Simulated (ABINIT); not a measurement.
The system is BPO4.

```
CELL_PARAMETERS angstrom
-2.16600 2.16600 3.32000
2.16600 -2.16600 3.32000
2.16600 2.16600 -3.32000
ATOMIC_POSITIONS crystal
P 0.00000 0.00000 0.00000
O 0.00700 0.60900 0.87800
O 0.87100 0.99300 0.60200
O 0.73100 0.12900 0.12200
O 0.39100 0.26900 0.39800
B 0.75000 0.25000 0.50000
```

| Property | Result |
| --- | --- |
| Program | ABINIT 10.8.3 (patched build) |
| Task | single point |
| Functional | PBE |
| Potentials or basis | JTH PAW PBE v2.0 |
| Cutoff | 626 eV |
| k mesh | 9 × 9 × 9 |
| Occupations | fermi-dirac, width 0.05 eV |
| Spin | no spin polarisation |

On this cell: pressure 8.1 GPa; largest force 1.263 eV/Å; band gap on the k mesh 7.49 eV, indirect (least direct gap 7.70 eV).

The same run follows on a disturbed copy (atoms moved at random, drawn with an rms of 0.05 Å):

```
P O B
1.0
    -2.16600    2.16600    3.32000
     2.16600   -2.16600    3.32000
     2.16600    2.16600   -3.32000
P O B
1 4 1
Direct
  0.99415 0.98730 0.99065
  0.00589 0.60204 0.87517
  0.86547 0.99442 0.60445
  0.73060 0.11604 0.11094
  0.39628 0.26948 0.41018
  0.76119 0.25101 0.50419
```

Q: What does the disturbed cell give?

A: The energy moves by +26.6 meV/atom; pressure 8.9 GPa; largest force 2.818 eV/Å; band gap on the k mesh 7.19 eV, indirect (least direct gap 7.51 eV).

Forces in eV/Å, atoms in the order of the input:
```
P    0.947  1.632  2.092
O    0.679  0.911  1.389
O   -1.383  1.154 -0.771
O    0.782 -0.490 -0.214
O   -0.620 -1.882 -1.273
B   -0.404 -1.326 -1.223
```

Stress tensor (GPa, compression positive):
```
12.60 -3.85  0.10
-3.85  5.56 -3.04
 0.10 -3.04  8.43
```

Caveats: an odd mesh through Γ misses points on the zone boundary, where band edges often lie; the atomic spheres overlap; forces of over 1 eV/Å show positions far from the minimum, so gaps and moduli don't describe the material at rest (some runs).

Cost: of two timed runs behind this (PBE single point; inputs of 6 atoms), the shorter needed 3.3 min of wall time and the longer 14 min, on one thread of Arm Neoverse V1. Launch command: `abinit run.abi > log 2>&1`. The hosts were shared with other jobs.
